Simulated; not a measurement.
# Cu2O (Cuprite): equation of state with revPBE

The system is Cu2O (Cuprite).

```
Cu O
1.0
     4.26000    0.00000    0.00000
     0.00000    4.26000    0.00000
     0.00000    0.00000    4.26000
Cu O
4 2
Direct
  0.75000 0.25000 0.75000
  0.75000 0.75000 0.25000
  0.25000 0.75000 0.75000
  0.25000 0.25000 0.25000
  0.50000 0.50000 0.50000
  0.00000 0.00000 0.00000
```

```yaml
Program: an electronic-structure code
Task: equation of state
Functional: revPBE
Potentials_or_basis: built-in PAW
Cutoff: 420 eV
Density_cutoff: 1680 eV
k_mesh: 6 × 6 × 6
Occupations: fermi-dirac, width 0.05 eV
Spin: no spin polarisation
```

* Equilibrium volume: 13.62 Å³/atom (rough: see the caveat)
* Bulk modulus: 101 GPa (rough)

Energy against volume, from the lowest point:
```tsv
volume (Å³/atom)	energy (meV/atom)
12.112	65.64
12.369	43.29
12.627	26.18
12.885	13.74
13.142	5.55
13.400	1.10
13.658	0.00
```

All runs of the series together: 20 s on 2 threads of Arm Neoverse V2 (shared host).

Caveat: the potentials were made for another functional, which shifts forces and pressure; the minimum lies near or beyond the end of the volumes run; the run has no spin polarisation.
